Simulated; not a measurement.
Calculated with an electronic-structure code: NaI, settings compared

Input:

```yaml
crystal:
  lattice:
    - [0.0, 3.243529, 3.243529]
    - [3.243529, 0.0, 3.243529]
    - [3.243529, 3.243529, 0.0]
  atoms:
    - { symbol: Na, position: [0.0, 0.0, 0.0] }
    - { symbol: I, position: [0.5, 0.5, 0.5] }
  symmetry: { tolerance: 0.0003 }
kpoints:
  mp_grid: { grid: [5, 5, 5], shift: [0, 0, 0] }
magnetization:
  spin_polarized: false
scf:
  occupations: { method: fermi_dirac }
hamiltonian:
  pseudopotentials: { kind: paw }
  xc: pbe
basis:
  ecutwfc: 420
output:
  forces: true
  stress: true
  eigenvalues: true
relax:
  max_steps: 40
  cell: {}
```

Launch command:

```bash
dft run input.yaml --threads 1 --pin off --max-ram 2560MiB --backend cpu --events-out ev --progress --plain --runs-dir out
```

Origin of the cell: a database entry, scaled a little.

The smearing width isn't typed, so it takes its default of 0.1 eV.

Output of this run (shortened):

```
Pseudopotentials: kind: paw
Pseudopotential: Na, paw, valence charge 9, recommended cutoff 420 eV (normal), Na.paw
Pseudopotential: I, paw, valence charge 17, recommended cutoff 420 eV (normal), I.paw
Functional definition: PBE
  exchange = pbe_x(kappa = kappa, mu = beta*pi^2/3)
  correlation = pbe_c(beta = beta)
Crystal: 2 atoms, lattice volume = 68.247 Å³
Basis set: ecut = 420 eV, 1363 PW (Γ), exchange–correlation on 64×64×64 points (8 copies of the dense FFT grid, shifted against one another)
Bands: 17, of which v1, the nominal top of the filled ones, is band 13 counted from 1 (12 counted from 0)
Symmetry: 48 space group operations
Space group: Fm-3m (ITA 225), of the structure as read, at distance tolerance 1.2e-3 Å
k-points: 10 of 125
[… 4 lines left out …]
Initial density: superposition of atomic densities (neutral atoms: chi_scale 0, normalization atom), corrected by the library's trained network
Functional: x = pbe(κ = 0.804, μ = 0.219515), c = pbe(β = 0.066725)
SCF iter   1: F=—  HF=-9001.882969 eV  Δρ=5.51e-4  dr2=4.57e-4
SCF iter   2: F=—  HF=-9001.883219 eV  Δρ=7.86e-4  dr2=1.01e-3
SCF iter   3: F=—  HF=-9001.882976 eV  Δρ=4.69e-4  dr2=3.61e-4
SCF iter   4: F=—  HF=-9001.882893 eV  Δρ=1.85e-4  dr2=5.35e-5
SCF iter   5: F=—  HF=-9001.882908 eV  Δρ=1.54e-5  dr2=2.82e-7
SCF iter   6: F=-9001.882908 eV  HF=-9001.882908 eV  Δρ=4.50e-6  dr2=1.15e-8
relax step   1: F+E_penalty+E_count = -9001.882908 eV  Δ(F+E_penalty+E_count) = +0.000e0 eV  max|allowed force component| = 0.0 eV/Å  Δτ_max = 0.0000 Å  P = +0.316 GPa  Ω = 68.247 Å³  (6 SCF […]
relax step   2: F+E_penalty+E_count = -9001.883832 eV  Δ(F+E_penalty+E_count) = -9.239e-4 eV  max|allowed force component| = 0.0 eV/Å  Δτ_max = 0.0000 Å  P = +0.163 GPa  Ω = 68.896 Å³  energy […]
relax step   3: F+E_penalty+E_count = -9001.884153 eV  Δ(F+E_penalty+E_count) = -3.206e-4 eV  max|allowed force component| = 0.0 eV/Å  Δτ_max = 0.0000 Å  P = +0.006 GPa  Ω = 69.599 Å³  energy […]
relax step   4: F+E_penalty+E_count = -9001.884231 eV  Δ(F+E_penalty+E_count) = -7.812e-5 eV  max|allowed force component| = 0.0 eV/Å  Δτ_max = 0.0000 Å  P = +0.004 GPa  Ω = 69.599 Å³  stress off target by 4.47e-3 GPa […]
SCF 4 converged in 7 iterations: F = -9001.884231 eV  dr2 = 7.42e-12
basis re-selected at this cell: Δ(F+E_penalty+E_count) = -7.812e-5 eV, ΔP = -0.001 GPa vs the last step (what re-selecting the basis moved, of the pressure what is left beyond the Pulay corre […]
SCF converged after 7 iterations
Free energy (F): -9001.884231 eV
Harris-Foulkes:  -9001.884231 eV  (|F-HF|=7.28e-12)
Internal energy: -9001.884231 eV  (E = F + TS)
E sigma→0 (E₀):  -9001.884231 eV
Fermi energy:    4.719813 eV
--- Per-component energies (eV) ---
  E_band       = -620.179265
  E_kinetic    = 309.590355
  E_local      = -3383.596625  (includes V_loc(G=0)·N_el)
  E_nonlocal   = 24.920711
  E_hartree    = 1532.932013
  E_xc         = -167.191313
  E_vxc        = -178.887938  (∫ρ·V_xc dr)
  E_paw        = -5080.340055  (= ΣΔE_a)
  E_vpaw       = -458.069851  (= ΣTr[D̂ρ^β])
  E_aug_tail   = -0.000045  (compensation charges beyond the density's cutoff)
  E_ewald      = -2238.199272
  E_smearing   = -0.000000  (= −TS)
  Σ components = -9001.884231   (vs F -9001.884231, Δ=0.00e0)
--- Forces (eV/Å), atoms counted from 1 ---
  atom   1  Na    -0.000000    -0.000000     0.000000
  atom   2  I      0.000000    -0.000000     0.000000
  max |Σ_I F_I| component: 0.0 eV/Å
--- Stress (GPa, compression-positive) ---
        0.004466      -0.000000      -0.000000
       -0.000000       0.004466      -0.000000
       -0.000000      -0.000000       0.004466
  P = ⅓ Tr σ = 0.0045 GPa (0.045 kbar)
--- Relaxed structure (3 steps of the walk, 3 accepted, 1 SCFs on fresh bases) ---
  F+E_penalty+E_count = -9001.884231 eV   max|allowed force component| = 0.0 eV/Å   (the final SCF, on the basis selected at the relaxed cell)
  cell:  # Å, volume = 69.5994 Å³
    - [0.0, 3.264815, 3.264815]
    - [3.264815, 0.0, 3.264815]
    - [3.264815, 3.264815, 0.0]
  atoms:
    - { symbol: Na, position: [0.0, 0.0, 0.0] }
    - { symbol: I, position: [0.500000, 0.500000, 0.500000] }
```

The same input was run again with these changes:

1. `scf.n_extra_bands` default → 32
2. `scf.mixing.preconditioner` default → kerker; `basis.xc_grid` default → 4
3. `basis.ecutwfc` 420 → "29.4 Ry"
4. `hamiltonian.xc` pbe → PBE-sol; `scf.max_iter` default → 75

```tsv
run	end	SCF iterations	volume (Å³/atom)	max force component (eV/Å)	moment (μB)	ΔE(σ→0) (meV/atom)
base	converged	21	34.80	0.000	–	0
1	converged	24	34.80	0.000	–	0.00
2	converged	31	34.80	0.000	–	0.00
3	converged	22	34.80	0.000	–	0.13
4	input refused	0	–	–	–	–
```

Energies are compared only where functional, datasets, charge and starting cell are the same.

Caveats of the base run: no spin-orbit coupling, though heavy elements are present; the relaxation held the start's symmetry, so the end may be a saddle point.

Run 3: the cutoff lies below the datasets' advice.

Time of the base run: 4.3 s on 1 thread of Arm Neoverse V1, on a shared host, peak memory 0.3 GiB, from the program's own first density.
